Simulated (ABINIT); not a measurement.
Crystal: TaN.

```xyz
2
Lattice="0.0000 2.2113 2.2113 2.2113 0.0000 2.2113 2.2113 2.2113 0.0000" Properties=species:S:1:pos:R:3 pbc="T T T"
Ta    2.2113    2.2113    2.2113
N     0.0000    0.0000    0.0000
```

The cell comes from a database or a generator and needn't be the stable form of this composition.

Base run:

- Program: ABINIT 10.8.3 (patched build)
- Functional: BLYP
- Potentials or basis: JTH PAW PBE v2.0
- Cutoff: 844 eV
- k mesh: 10 × 10 × 10
- Occupations: fermi-dirac, width 0.05 eV
- Spin: no spin polarisation

Its results: band gap on the k mesh none (metal or under the smearing width); pressure 10.0 GPa.

Question: The run is repeated on the same cell with these changes: functional from BLYP to AM05. What comes out?

Answer: Band gap on the k mesh none (metal or under the smearing width); pressure -12.3 GPa.

AM05 binds more tightly than BLYP, so the same cell stands under less pressure.

Caveats: the PAW data sets were made with another functional, which shifts forces and pressure a little.

Wall times with 2 atoms in the input: AM05 single point, 35 s; BLYP single point, 38 s. They ran on one thread of Arm Neoverse V2. Launch command: `abinit run.abi > log 2>&1`. Each time covers all that its run computed. The hosts were shared with other jobs, which can slow a run.
